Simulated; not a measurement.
Input and command of a calculation (plane waves; scalar-relativistic PAW potentials unless the input names others):

```yaml
crystal:
  lattice:
    - [2.84202, 0.0, 0.0]
    - [0.0, 2.84202, 0.0]
    - [0.0, 0.0, 3.06639]
  atoms:
    - { symbol: Al, position: [0.0, 0.0, 0.0] }
    - { symbol: Ru, position: [0.5, 0.5, 0.5] }
basis:
  ecutwfc: 420
kpoints:
  mp_grid: { grid: [16, 16, 16] }
hamiltonian:
  xc: pbe
scf:
  occupations: { method: gaussian, width: 0.15 }
  max_iter: 3
output:
  forces: true
  eigenvalues: true
  stress: true
```

```bash
dft run input.yaml --threads 1 --pin off --max-ram 2560MiB --backend cpu --events-out ev --progress --plain --runs-dir out
```

Abridged log:
```
Basis set: ecut = 420 eV, 479 PW (Γ), exchange–correlation on 40×40×48 points (8 copies of the dense FFT grid, shifted against one another)
Bands: 14, of which v1, the nominal top of the filled ones, is band 10 counted from 1 (9 counted from 0)
Symmetry: 16 space group operations
k-points: 405 of 4096
SCF iter   1: F=—  HF=-6417.265369 eV  |F-HF|=—  |Δ(HF+E_count)|=         —  Δρ=4.68e-3  dr2=4.36e-3  ethr=1.77e-3  ⟨swp⟩=3.8  Hψ=59324  notcnv=0
SCF iter   2: F=—  HF=-6417.264054 eV  |F-HF|=—  |Δ(HF+E_count)|=   1.31e-3  Δρ=2.47e-3  dr2=1.70e-3  ethr=2.30e-5  ⟨swp⟩=2.9  Hψ=29735  notcnv=0
SCF iter   3: F=—  HF=-6417.263615 eV  |F-HF|=—  |Δ(HF+E_count)|=   4.39e-4  Δρ=2.34e-4  dr2=1.13e-5  ethr=8.95e-6  ⟨swp⟩=3.0  Hψ=31356  notcnv=0
```

Task: What is wrong with this input?

Result: The fault is too few SCF iterations (scf.max_iter: not typed → 3, the first being the value of the sound run). Setting it back cures it. The log, from which this was withheld above, says: «Error: did not converge after 3 iterations: dr2 = 1.13e-5 (threshold 1.00e-7), under the density mixer `msr1`, which `scf.mixing.algorithm: auto` chose by the deck's other keys (type `scf.mixing.algorithm: msr1` to keep it); raise `scf.max_iter`, which need not help a stalled SCF, or adjust the mixing (`scf.mixing`) or, under a smearing, its width (`scf.occupations.width` …» The run stopped without converging. A reference run from the same start on usual settings converged with pressure 23.13 GPa, largest force 0.000 eV/Å, no gap on the mesh.

The run took 8.1 s on 1 thread of Intel(R) Xeon(R) Processor @ 2.70GHz, with other jobs on the host, peak memory 0.38 GiB.